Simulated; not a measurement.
Input and command of a calculation (plane waves; scalar-relativistic PAW potentials unless the input names others):

```yaml
crystal:
  lattice:
    - [-3.0683767195, 3.0683767195, 2.5198993614]
    - [3.0683767195, -3.0683767195, 2.5198993614]
    - [3.0683767195, 3.0683767195, -2.5198993614]
  atoms:
    - { symbol: Ta, position: [0.6673871275, 0.8412547398, 0.5086418673] }
    - { symbol: Ta, position: [0.8412547398, 0.3326128725, 0.1738676123] }
    - { symbol: Ta, position: [0.3326128725, 0.1587452602, 0.4913581327] }
    - { symbol: Ta, position: [0.1587452602, 0.6673871275, 0.8261323878] }
    - { symbol: Si, position: [0.2560338072, 0.2560338072, 0.0] }
    - { symbol: Si, position: [0.7439661928, 0.7439661928, 0.0] }
basis:
  ecutwfc: "120 eV"
kpoints:
  mp_grid: { grid: [12, 12, 12] }
hamiltonian:
  xc: pbesol
scf:
  occupations: { method: gaussian, width: 0.15 }
  max_iter: 100
output:
  forces: true
  eigenvalues: true
  stress: true
```

```bash
dft run input.yaml --threads 2 --pin off --max-ram 5120MiB --backend cpu --events-out ev --progress --plain --runs-dir out
```

Abridged log:
```
Basis set: ecut = 120 eV, 273 PW (Γ), exchange–correlation on 36×36×36 points (8 copies of the dense FFT grid, shifted against one another)
Bands: 36, of which v1, the nominal top of the filled ones, is band 30 counted from 1 (29 counted from 0)
Symmetry: 8 space group operations
k-points: 242 of 1728
SCF iter   1: F=—  HF=-40389.856293 eV  |F-HF|=—  |Δ(HF+E_count)|=         —  Δρ=1.78e-1  dr2=2.02e1  ethr=1.77e-3  ⟨swp⟩=4.6  Hψ=34569  notcnv=0
SCF iter   2: F=—  HF=-40381.809107 eV  |F-HF|=—  |Δ(HF+E_count)|=    8.05e0  Δρ=1.05e-1  dr2=6.85e0  ethr=1.77e-3  ⟨swp⟩=2.0  Hψ=19227  notcnv=0  defer=135
SCF iter   3: F=—  HF=-40377.730072 eV  |F-HF|=—  |Δ(HF+E_count)|=    4.08e0  Δρ=8.00e-3  dr2=5.69e-2  ethr=1.77e-3  ⟨swp⟩=2.9  Hψ=17713  notcnv=0  defer=135
SCF iter   4: F=—  HF=-40377.706522 eV  |F-HF|=—  |Δ(HF+E_count)|=   2.35e-2  Δρ=5.89e-4  dr2=4.42e-4  ethr=9.49e-5  ⟨swp⟩=2.1  Hψ=13446  notcnv=0  defer=126
SCF iter   5: F=—  HF=-40377.706369 eV  |F-HF|=—  |Δ(HF+E_count)|=   1.53e-4  Δρ=1.05e-4  dr2=1.20e-5  ethr=7.36e-7  ⟨swp⟩=2.0  Hψ=12016  notcnv=0  defer=126
SCF iter   6: F=—  HF=-40377.698477 eV  |F-HF|=—  |Δ(HF+E_count)|=   7.89e-3  Δρ=2.95e-5  dr2=1.57e-6  ethr=2.00e-8  ⟨swp⟩=2.0  Hψ=12150  notcnv=0  defer=126
SCF iter   7: F=-40377.698476 eV  HF=-40377.698476 eV  |F-HF|=3.77e-8  |Δ(HF+E_count)|=   4.17e-7  Δρ=5.79e-6  dr2=5.24e-8  ethr=1.67e-10  ⟨swp⟩=5.1  Hψ=32680  notcnv=0
SCF 1 converged in 7 iterations: F = -40377.698476 eV  dr2 = 5.24e-8
SCF converged after 7 iterations
Free energy (F): -40377.698476 eV
Harris-Foulkes:  -40377.698476 eV  (|F-HF|=3.77e-8)
Internal energy: -40377.654190 eV  (E = F + TS)
E sigma→0 (E₀):  -40377.676333 eV
Entropy (-TS):   -0.044286 eV (-7.381 meV/atom)
Fermi energy:    18.013386 eV
--- Forces (eV/Å), atoms counted from 1 ---
  atom   1  Ta    -0.07372885    -0.19550016     0.00000000
  atom   2  Ta     0.19550016    -0.07372885     0.00000000
  atom   3  Ta     0.07372885     0.19550016     0.00000000
  atom   4  Ta    -0.19550016     0.07372885     0.00000000
  atom   5  Si     0.00000000     0.00000000    -0.02743420
  atom   6  Si     0.00000000     0.00000000     0.02743420
--- Stress (GPa, compression-positive) ---
      -26.080853       0.000000       0.000000
        0.000000     -26.080853       0.000000
        0.000000       0.000000     -23.280101
  P = ⅓ Tr σ = -25.1473 GPa (-251.473 kbar)
```

Task: What is wrong with this input?

Result: The fault is a cutoff far too low (basis.ecutwfc: 420 → "120 eV", the first being the value of the sound run). Setting it back cures it. The log, from which this was withheld above, says: «Warning: basis.ecutwfc = 120 eV is below the records' recommended 420 eV, and the density's cutoff is lower with it unless basis.ecutrho_ratio is high enough to keep the records' density cutoff: compare with a run at a higher cutoff» The run converged all the same, with an energy at zero smearing 15.8 eV/atom above the reference's, pressure -25.15 GPa, largest force 0.209 eV/Å, no gap on the mesh, so convergence alone doesn't show that an input is right. A reference run from the same start on usual settings converged with pressure 0.15 GPa, largest force 0.308 eV/Å, no gap on the mesh.

Time: 1.7 s on 2 threads of AMD EPYC 9R45 96-Core Processor (Zen 5), on a shared host, peak memory 0.46 GiB.